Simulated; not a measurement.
# NbRu (P4/mmm): convergence with wavefunction cutoff

Aim: find how far wavefunction cutoff must go before the results for NbRu settle, at PBE. This setting moves, with any that are tied to it; all else stays.

All numbers are computed with an electronic-structure code; they aren't measurements. Logs are shortened: lines on timing, memory, paths and dates and some standing lists are left out, and cuts for length are marked.

## (1) Starting point

Symmetry: P4/mmm, No. 123, tetragonal system. Conventional cell: a = 3.000 Å, b = 3.000 Å, c = 3.380 Å, α = 90.00°, β = 90.00°, γ = 90.00°. Around Ru (site symmetry 4/mmm) lie 8 Nb at 2.71 Å and 4 Ru at 3.00 Å. Nb (site symmetry 4/mmm) is surrounded by 8 Ru at 2.71 Å and 4 Nb at 3.00 Å.

## (2) With wavefunction cutoff 200 eV

Input file input.yaml:

```yaml
crystal:
  lattice:
    - [3.0, 0.0, 0.0]
    - [0.0, 3.0, 0.0]
    - [0.0, 0.0, 3.38]
  atoms:
    - { symbol: Ru, position: [0.5, 0.5, 0.5] }
    - { symbol: Nb, position: [0.0, 0.0, 0.0] }
hamiltonian:
  xc: pbe
  pseudopotentials: { kind: paw }
kpoints:
  mp_grid: { grid: [7, 7, 7] }
scf:
  occupations: { method: fermi_dirac, width: 0.1 }
output:
  forces: true
  stress: true
  eigenvalues: true
basis:
  ecutwfc: "200 eV"
```

Potentials or basis: built-in PAW.

Run with:

```sh
$ dft run input.yaml --threads 2 --pin off --max-ram 5632MiB --backend cpu --events-out ev --progress --plain --runs-dir out
```

The program printed:

```text
Warning: basis.ecutwfc = 200 eV is below the records' recommended 420 eV, and the density's cutoff is lower with it unless basis.ecutrho_ratio is high enough to keep the records' density cutoff: compare with a run at a higher cutoff
Warning: RAYON_NUM_THREADS=2 ignored (pool sized by the plan → 2); use --threads N
Engine: dft, x86_64-unknown-linux-gnu
Pseudopotentials: kind: paw
Pseudopotential: Ru, paw, valence charge 16, recommended cutoff 420 eV (normal), Ru.paw
Pseudopotential: Nb, paw, valence charge 13, recommended cutoff 420 eV (normal), Nb.paw
Functional definition: PBE
  parameter kappa = 0.804
  parameter beta = 0.06672455060314922
  exchange = pbe_x(kappa = kappa, mu = beta*pi^2/3)
  correlation = pbe_c(beta = beta)
Crystal: 2 atoms, lattice volume = 30.420 Å³
Basis set: ecut = 200 eV, 187 PW (Γ), exchange–correlation on 30×30×32 points (8 copies of the dense FFT grid, shifted against one another)
Bands: 19, of which v1, the nominal top of the filled ones, is band 15 counted from 1 (14 counted from 0)
Symmetry: 16 space group operations
Space group: P4/mmm (ITA 123), of the structure as read, at distance tolerance 3.1e-5 Å
k-points: 40 of 343
Non-local potential: Ru, projectors of the file, l = 0: 3, l = 1: 2, l = 2: 2, l = 3: 1
Non-local potential: Nb, projectors of the file, l = 0: 3, l = 1: 2, l = 2: 2, l = 3: 1
PAW form: soft (Blöchl's): semilocal exchange-correlation on the pseudo side does not see the compensation charge
PAW one-centre angular grid: Ru, 590 points (default); XC on 64 Gauss nodes
PAW one-centre angular grid: Nb, 590 points (default); XC on 64 Gauss nodes
Initial density: superposition of atomic densities (neutral atoms: chi_scale 0, normalization atom), corrected by the library's trained network
Initial wavefunctions: pseudopotential atomic-orbital guess
Functional: x = pbe(κ = 0.804, μ = 0.2195149727645171), c = pbe(β = 0.06672455060314922)
SCF iter   1: F=—  HF=-10420.478882 eV  |F-HF|=—  |Δ(HF+E_count)|=         —  Δρ=1.19e-1  dr2=2.92e0  ethr=1.77e-3  ⟨swp⟩=5.0  Hψ=3430  notcnv=0
preconditioner: auto → none  [metal: Δε(μ)=0.003 eV  Ē_g=5.373 eV  σ=0.100 eV  W_gap=0.01  n_scr=6 (ndim 8)  ℏωp=24.3 eV  f_vac=0.000  D(μ)=2.40/eV (n_scr^D=28)  sad-step TF]
SCF iter   2: F=—  HF=-10419.886658 eV  |F-HF|=—  |Δ(HF+E_count)|=   5.92e-1  Δρ=6.37e-2  dr2=8.68e-1  ethr=1.77e-3  ⟨swp⟩=2.5  Hψ=1775  notcnv=0
SCF iter   3: F=—  HF=-10419.679209 eV  |F-HF|=—  |Δ(HF+E_count)|=   2.07e-1  Δρ=3.26e-3  dr2=3.45e-3  ethr=1.77e-3  ⟨swp⟩=2.0  Hψ=1518  notcnv=0
SCF iter   4: F=—  HF=-10419.680107 eV  |F-HF|=—  |Δ(HF+E_count)|=   8.98e-4  Δρ=1.26e-3  dr2=4.64e-4  ethr=1.19e-5  ⟨swp⟩=2.2  Hψ=1417  notcnv=0
SCF iter   5: F=—  HF=-10419.679944 eV  |F-HF|=—  |Δ(HF+E_count)|=   1.64e-4  Δρ=1.46e-4  dr2=2.51e-6  ethr=1.60e-6  ⟨swp⟩=2.2  Hψ=1106  notcnv=0
SCF iter   6: F=—  HF=-10419.679897 eV  |F-HF|=—  |Δ(HF+E_count)|=   4.67e-5  Δρ=3.16e-5  dr2=1.46e-7  ethr=3.45e-10  ⟨swp⟩=5.0  Hψ=3034  notcnv=0
SCF iter   7: F=-10419.679897 eV  HF=-10419.679897 eV  |F-HF|=1.01e-8  |Δ(HF+E_count)|=   5.96e-8  Δρ=6.16e-6  dr2=1.48e-8  ethr=3.45e-10  ⟨swp⟩=3.0  Hψ=2080  notcnv=0
SCF 1 converged in 7 iterations: F = -10419.679897 eV  dr2 = 1.48e-8
SCF converged after 7 iterations
Free energy (F): -10419.679897 eV
Harris-Foulkes:  -10419.679897 eV  (|F-HF|=1.01e-8)
Internal energy: -10419.611600 eV  (E = F + TS)
E sigma→0 (E₀):  -10419.645749 eV
Entropy (-TS):   -0.068297 eV (-34.149 meV/atom)
Fermi energy:    21.754731 eV
--- Per-component energies (eV) ---
  E_band       = -124.902888
  E_kinetic    = 933.156983
  E_local      = -1960.995651  (includes V_loc(G=0)·N_el)
  E_nonlocal   = 424.614897
  E_hartree    = 627.110057
  E_xc         = -372.516461
  E_vxc        = -460.775879  (∫ρ·V_xc dr)
  E_paw        = -6521.074821  (= ΣΔE_a)
  E_vpaw       = -315.122306  (= ΣTr[D̂ρ^β])
  E_aug_tail   = -0.005485  (compensation charges beyond the density's cutoff)
  E_ewald      = -3549.901119
  E_smearing   = -0.068297  (= −TS)
  E_closure    = 0.000000  (closes the sum)
  Σ components = -10419.679897   (vs F -10419.679897, Δ=0.00e0)
--- Forces (eV/Å), atoms counted from 1 ---
  atom   1  Ru     0.00000000    -0.00000000     0.00000000
  atom   2  Nb    -0.00000000     0.00000000     0.00000000
  max |Σ_I F_I| component: 5.92e-30 eV/Å
--- Stress (GPa, compression-positive) ---
       23.274844       0.000000       0.000000
        0.000000      23.274844       0.000000
        0.000000       0.000000       8.669430
  P = ⅓ Tr σ = 18.4064 GPa (184.064 kbar)
--- Band table (eV; the first three rows and the last of 40) ---
  k-point 0: bands = ["-53.0969", "-34.3652", "-22.0004", "-22.0004", "-21.9010", "-9.8094", "-9.7132", "-9.7132", "14.2643", "15.9007", "16.1155", "19.9919", "19.9919", "20.6428", "22.0117", "23.8128", "25.5298", "25.6655", "25.6655"]
  k-point 1: bands = ["-53.0973", "-34.3646", "-22.1846", "-22.1538", "-22.1538", "-10.0012", "-9.7814", "-9.7814", "14.6545", "16.1372", "16.1525", "19.5746", "19.5746", "20.6518", "21.5241", "23.4293", "24.7510", "24.7510", "25.3279"]
  k-point 2: bands = ["-53.0957", "-34.3624", "-22.1854", "-22.0859", "-22.0859", "-10.1025", "-9.7587", "-9.7587", "15.7184", "16.6909", "16.7981", "19.9498", "19.9498", "20.5185", "21.0990", "23.0267", "23.4766", "23.4766", "24.8695"]
  k-point 39: bands = ["-53.0696", "-34.2441", "-22.1376", "-22.0678", "-22.0638", "-10.2299", "-10.2258", "-10.0401", "18.0136", "18.2329", "18.5217", "18.8841", "19.5536", "19.5548", "21.8676", "22.9926", "24.9074", "25.9848", "30.1921"]
```

Wall time 1.2 s (2 threads of Intel Xeon at 2.50GHz (Skylake/Cascade Lake), shared host); peak memory 0.29 GiB.

What came out:

```yaml
Free_energy: -10419.6799 eV
Pressure: 18.4 GPa
Band_gap_on_the_k_mesh: none (metal or under the smearing width)
```

## (3) With wavefunction cutoff 250 eV

input.yaml: that of step 2 with these lines changed.

```diff
@@ -20,2 +20,2 @@
 basis:
-  ecutwfc: "200 eV"
+  ecutwfc: "250 eV"
```

Potentials or basis: built-in PAW.

Run with:

```sh
$ dft run input.yaml --threads 2 --pin off --max-ram 5632MiB --backend cpu --events-out ev --progress --plain --runs-dir out
```

Run time: 1.1 s. Hardware: 2 threads of Intel Xeon at 2.50GHz (Skylake/Cascade Lake), shared host; peak memory 0.3 GiB.

What came out:

* Free energy: -10429.6071 eV
* Pressure: 15.4 GPa
* Band gap on the k mesh: none (metal or under the smearing width)

## (4) With wavefunction cutoff 300 eV

input.yaml: that of step 3 with these lines changed.

```diff
@@ -20,2 +20,2 @@
 basis:
-  ecutwfc: "250 eV"
+  ecutwfc: "300 eV"
```

Run with:

```sh
$ dft run input.yaml --threads 2 --pin off --max-ram 5632MiB --backend cpu --events-out ev --progress --plain --runs-dir out
```

Wall time 1.4 s (2 threads of Intel Xeon at 2.50GHz (Skylake/Cascade Lake), shared host); peak memory 0.3 GiB.

What came out:

```
Free energy            : -10431.1447 eV
Pressure               : 12.8 GPa
Band gap on the k mesh : none (metal or under the smearing width)
```

## (5) With wavefunction cutoff 350 eV

input.yaml: that of step 4 with these lines changed.

```diff
@@ -20,2 +20,2 @@
 basis:
-  ecutwfc: "300 eV"
+  ecutwfc: "350 eV"
```

Run with:

```sh
$ dft run input.yaml --threads 2 --pin off --max-ram 5632MiB --backend cpu --events-out ev --progress --plain --runs-dir out
```

It took 1.5 s on 2 threads of Intel Xeon at 2.50GHz (Skylake/Cascade Lake), shared host; peak memory 0.31 GiB.

Results:

- Free energy: -10431.3197 eV
- Pressure: 13.0 GPa
- Band gap on the k mesh: none (metal or under the smearing width)

## (6) With wavefunction cutoff 400 eV

input.yaml: that of step 5 with these lines changed.

```diff
@@ -20,2 +20,2 @@
 basis:
-  ecutwfc: "350 eV"
+  ecutwfc: "400 eV"
```

Potentials or basis: built-in PAW.

Run with:

```sh
$ dft run input.yaml --threads 2 --pin off --max-ram 5632MiB --backend cpu --events-out ev --progress --plain --runs-dir out
```

Run time: 1.6 s. Hardware: 2 threads of Intel Xeon at 2.50GHz (Skylake/Cascade Lake), shared host; peak memory 0.32 GiB.

The run converged. Its results:

```
Free energy            : -10431.3310 eV
Pressure               : 13.1 GPa
Band gap on the k mesh : none (metal or under the smearing width)
```

## (7) With wavefunction cutoff 450 eV

input.yaml: that of step 6 with these lines changed.

```diff
@@ -20,2 +20,2 @@
 basis:
-  ecutwfc: "400 eV"
+  ecutwfc: "450 eV"
```

Run with:

```sh
$ dft run input.yaml --threads 2 --pin off --max-ram 5632MiB --backend cpu --events-out ev --progress --plain --runs-dir out
```

Run time: 1.7 s. Hardware: 2 threads of Intel Xeon at 2.50GHz (Skylake/Cascade Lake), shared host; peak memory 0.33 GiB.

It converged, with:

```yaml
Free_energy: -10431.3329 eV
Pressure: 13.1 GPa
Band_gap_on_the_k_mesh: none (metal or under the smearing width)
```

## (8) With wavefunction cutoff 500 eV

input.yaml: that of step 7 with these lines changed.

```diff
@@ -20,2 +20,2 @@
 basis:
-  ecutwfc: "450 eV"
+  ecutwfc: "500 eV"
```

Run with:

```sh
$ dft run input.yaml --threads 2 --pin off --max-ram 5632MiB --backend cpu --events-out ev --progress --plain --runs-dir out
```

It took 2 s on 2 threads of Intel Xeon at 2.50GHz (Skylake/Cascade Lake), shared host; peak memory 0.34 GiB.

Results (log left out):

| Item | Value |
| --- | --- |
| Free energy | -10431.3345 eV |
| Pressure | 13.1 GPa |
| Band gap on the k mesh | none (metal or under the smearing width) |

## (9) With wavefunction cutoff 600 eV

input.yaml: that of step 8 with these lines changed.

```diff
@@ -20,2 +20,2 @@
 basis:
-  ecutwfc: "500 eV"
+  ecutwfc: "600 eV"
```

Potentials or basis: built-in PAW.

Run with:

```sh
$ dft run input.yaml --threads 2 --pin off --max-ram 5632MiB --backend cpu --events-out ev --progress --plain --runs-dir out
```

Wall time 2.3 s (2 threads of Intel Xeon at 2.50GHz (Skylake/Cascade Lake), shared host); peak memory 0.36 GiB.

Results (log left out):

```
Free energy            : -10431.3352 eV
Pressure               : 13.1 GPa
Band gap on the k mesh : none (metal or under the smearing width)
```

## (10) With wavefunction cutoff 800 eV

input.yaml: that of step 9 with these lines changed.

```diff
@@ -20,2 +20,2 @@
 basis:
-  ecutwfc: "600 eV"
+  ecutwfc: "800 eV"
```

Run with:

```sh
$ dft run input.yaml --threads 2 --pin off --max-ram 5632MiB --backend cpu --events-out ev --progress --plain --runs-dir out
```

Run time: 3 s. Hardware: 2 threads of Intel Xeon at 2.50GHz (Skylake/Cascade Lake), shared host; peak memory 0.39 GiB.

It converged, with:

- Free energy: -10431.3354 eV
- Pressure: 13.1 GPa
- Band gap on the k mesh: none (metal or under the smearing width)

## (11) Summary

```csv
wavefunction cutoff,"energy less the tightest run, at zero smearing (meV/atom)",pressure (GPa),SCF cycles,CPU time (s),peak memory (GiB)
200 eV,5827.57,18.41,7,1.8,0.29
250 eV,863.92,15.41,6,1.9,0.3
300 eV,95.37,12.84,6,2.2,0.3
350 eV,7.86,13.04,6,2.4,0.31
400 eV,2.20,13.08,6,2.7,0.32
450 eV,1.23,13.07,6,2.8,0.33
500 eV,0.43,13.06,6,3.5,0.34
600 eV,0.12,13.06,6,4,0.36
800 eV,0.00,13.05,6,5.3,0.39
```

Against the tightest run, the energy stays within 1 meV/atom from 500 eV on; the pressure stays within 0.1 GPa from 350 eV on. The tightest run that finished is the yardstick and may itself not be fully converged.
